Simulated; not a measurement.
**Band topology of SrHfN2 with spin–orbit coupling (computed with an electronic-structure code)**

Space group R-3m (No. 166), 4 atoms in the cell of the first input below: a = 6.231 Å, b = 6.231 Å, c = 6.231 Å, α = 31.25°, β = 31.25°, γ = 31.25°.

The structure comes from the Materials Project database of computed cells (whether it is a measured phase wasn't checked), taken without relaxation; such computed volumes mostly lie a few per cent over measured ones, and more in layered crystals (pressure 0.3 GPa with this functional, without spin–orbit coupling). Functional: PBE.

Input:

```yaml
crystal:
  lattice:
    - [1.6783633981, 0.9690035597, 5.9220290338]
    - [-1.6783633981, 0.9690035597, 5.9220290338]
    - [0.0, -1.9380071193, 5.9220290338]
  atoms:
    - { symbol: Hf, position: [0.5, 0.5, 0.5] }
    - { symbol: "N", position: [0.232632, 0.232632, 0.232632] }
    - { symbol: "N", position: [0.767368, 0.767368, 0.767368] }
    - { symbol: Sr, position: [0.0, 0.0, 0.0] }
basis:
  ecutwfc: 420
  ecutrho_ratio: 4
kpoints:
  mp_grid: { grid: [6, 6, 6] }
hamiltonian:
  xc: pbe
scf:
  occupations: { method: gaussian, width: 0.05 }
output:
  forces: true
  stress: true
  eigenvalues: true
  populations: true
  topological_invariants: true
magnetization:
  noncollinear: true
  spin_orbit: true
```

```bash
dft run input.yaml --threads 8 --pin off --max-ram 15360MiB --backend cpu --events-out ev --progress --plain --runs-dir out
```

Time: 45 s on 8 threads of Arm Neoverse V2, with other jobs on the host, peak memory 1.1 GiB.

Without spin–orbit coupling the gap on a 12×12×12 mesh is 0.31 eV. With it, in a separate run (self-consistent on 10×10×10, bands on 14×14×14), a gap of 0.27 eV parts the filled from the empty bands (a gap on a mesh is an upper bound, as the edges may lie between its points, so gaps on unlike meshes don't measure the coupling's effect alone). The indices are those of the lowest 46 bands, and their direct separation from the next band is open.

Odd-parity bands among them at the eight time-reversal-invariant momenta (inversion centre at 0.000 0.000 0.000):

```tsv
k	odd bands
0.0 0.0 0.0	34
0.0 0.0 0.5	16
0.0 0.5 0.0	16
0.0 0.5 0.5	34
0.5 0.0 0.0	16
0.5 0.0 0.5	34
0.5 0.5 0.0	34
0.5 0.5 0.5	16
```

Q: What are the Z2 indices by the rule of Fu and Kane?

A: Each Kramers pair counts once, so δ = (−1)^(odd bands / 2): −, +, +, −, +, −, −, +. The product of all eight gives ν0, the products over the planes k_i = 1/2 the weak indices: (0;000). The Wilson-loop planes give (0;000).

Q: The cell is scaled in volume by 0.96 and 1.05 with the atoms carried along. Do the indices change?

A: No.

```
volume ratio  pressure with spin–orbit coupling (GPa)  smallest direct separation sampled (eV)              at k  separation       Z2
        0.96                                      7.5                                    0.727  0.00 -0.50 -0.50        open  (0;000)
        1.00                                      0.2                                    0.828  0.00 -0.50 -0.50        open  (0;000)
        1.05                                     -7.0                                    0.931  0.00 -0.50 -0.50        open  (0;000)
```

Caveats: Kohn–Sham gaps are too small; Z2 indices don't see topology that rests on crystal symmetry, and an even number of inversions cancels; atoms feel forces of up to 0.10 eV/Å at volume ratio 1.00; atoms feel forces of up to 0.13 eV/Å at volume ratio 1.05; atoms feel forces of up to 0.31 eV/Å at volume ratio 0.96.

SrHfN2 comes out as a Z2-trivial insulator at the volume of the input, and the indices stay trivial at the other two volumes, where the direct separation remains open. The alternation between 34 and 16 odd bands isn't a sign of band inversion. Hf sits half a body diagonal from the chosen inversion centre, so its Bloch phase reverses the parity of its filled semicore and f states at some of the momenta. The two N atoms are exchanged by inversion and supply even and odd combinations in equal number. Counting filled Sr and Hf shells plus full N s and p shells reproduces both values, as expected for an ionic nitride with empty Hf d states.

The gap of 0.27 eV lies well below the smallest sampled direct separation of 0.828 eV, which suggests an indirect gap. That separation grows steadily with volume, probably because weaker overlap narrows the bands on either side. Compression therefore brings the bands closer without inverting them in the range covered, while a larger true gap would favour the same trivial ordering. Whether stronger compression or a shear strain could cause an inversion remains untested.
